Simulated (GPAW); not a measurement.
GaP:

```
Ga P
1.0
     3.84172    0.00000    0.00000
    -1.92086    3.32703    0.00000
     0.00000    0.00000    6.33293
Ga P
2 2
Direct
  0.33333 0.66667 0.00005
  0.66667 0.33333 0.50005
  0.33333 0.66667 0.37395
  0.66667 0.33333 0.87395
```

Measurements of this composition are mostly on another form, of space group No. 216.

- Program: GPAW 26.7.0
- Task: relaxation of cell and atoms
- Functional: revTPSS
- Potentials or basis: GPAW PAW data sets (gpaw-data 1.2.1)
- Cutoff: 600 eV
- Basis: pw
- k mesh: 6 × 6 × 3
- Occupations: fermi-dirac, width 0.05 eV
- Spin: no spin polarisation

At the start: pressure 2.8 GPa; volume 20.24 Å³/atom.

How do energy, volume and symmetry change on relaxing?

Over 16 steps the energy falls by 5.7 meV/atom and the volume is 20.88 Å³/atom (+3.2 %); space group P6_3mc (No. 186, to 0.05 Å).

The path:
```
step  energy change (eV)  largest force (eV/Å)  pressure (GPa)  volume (Å³)
   1              0.0000                0.0142            2.84        80.94
   2             -0.0037                0.0094            2.58        81.16
   3             -0.0099                0.0012            2.10        81.58
   4             -0.0164                0.0077            1.44        82.17
   5             -0.0211                0.0140            0.68        82.87
   6             -0.0226                0.0138           -0.09        83.63
   7             -0.0226                0.0132           -0.09        83.63
   8             -0.0226                0.0119           -0.09        83.63
   9             -0.0226                0.0100           -0.08        83.62
  10             -0.0226                0.0077           -0.08        83.61
  11             -0.0226                0.0051           -0.07        83.60
  12             -0.0226                0.0024           -0.05        83.59
  13             -0.0226                0.0002           -0.04        83.58
  14             -0.0226                0.0025           -0.03        83.57
  15             -0.0226                0.0041           -0.01        83.55
  16             -0.0226                0.0047            0.00        83.54
```

Final structure:
```
Ga P
1.0
     3.88381    0.00000    0.00000
    -1.94191    3.36348    0.00000
     0.00000    0.00000    6.39484
Ga P
2 2
Direct
  0.33333 0.66667 0.99995
  0.66667 0.33333 0.49995
  0.33333 0.66667 0.37405
  0.66667 0.33333 0.87405
```

Caveat: the data sets keep Ga 3d, Li 1s and Be 1s frozen, and some such compounds lay over 1.5 % in volume off other programs; the real-space grid changes only in steps as the cell moves; the PAW data sets were made with another functional, which shifts forces and pressure a little; an odd mesh through Γ misses points on the zone boundary, where band edges often lie.

Cost: the revTPSS cell relaxation behind this (4 atoms in its input) took 17 min of wall time on one thread of Arm Neoverse V2. The host was shared, so the time is rough.
